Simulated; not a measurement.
## S on an As site in GaAs

These are results of DFT LDA, scalar-relativistic, plane waves, PAW, not measurements. Run with 420 eV cutoff, 3×3×3 k-mesh, Gaussian smearing of 0.02 eV, collinear spin in charge 0 alone.

Host crystal, relaxed:

```
Ga As
1.0
     0.00000    2.80169    2.80169
     2.80169    0.00000    2.80169
     2.80169    2.80169    0.00000
Ga As
1 1
Direct
  0.00000 0.00000 0.00000
  0.75000 0.75000 0.75000
```

Supercell of 32 atoms, rows in host cell vectors: 3 -1 -1; -1 3 -1; -1 -1 3. Atoms relax at the host's cell from a start displaced at random by 0.06 Å near the defect, so other minima may exist. The cell is small, so energies carry finite-size errors of tenths of an eV. The host's Kohn–Sham gap is 0.49 eV. Charged cells are corrected for image charges with the computed static dielectric tensor (mean 15.8) and aligned with the host's potential at far atoms (alignment terms reach 0.15 eV; the program doubts the alignment in some charges, where it is up to 0.15 eV). No band-filling term is added, and the Fermi level counts from the host's valence band top.

Starting moments were lost in some runs.

Defect: S on an As site set at (0.750, 0.750, 0.750) of the host cell. Before relaxation its nearest neighbours are 4 Ga at 2.43 Å.

| charge | over the neutral state (eV) | moment (μB) | largest move (Å) | atoms near the site |
| --- | --- | --- | --- | --- |
| +1 | -0.91 | 0.00 | 0.02 | 4 Ga at 2.44 Å |
| 0 | 0.00 | 0.00 | 0.02 | 4 Ga at 2.44 Å |

Among the charges computed the stable one is +1 at the valence band top and stays so across the gap. In charge 0 the extra carrier would gain by moving to a band edge of the host, so it isn't bound in the gap. In charge 0 the cell has partly filled bands: a level of the defect may be part filled, the carrier may sit in the host's bands, or levels may cross between the k points, so transitions that involve it are doubtful.

Cost: 3 runs of about 3.1 core-hours in all, on Arm Neoverse V1 (shared hosts).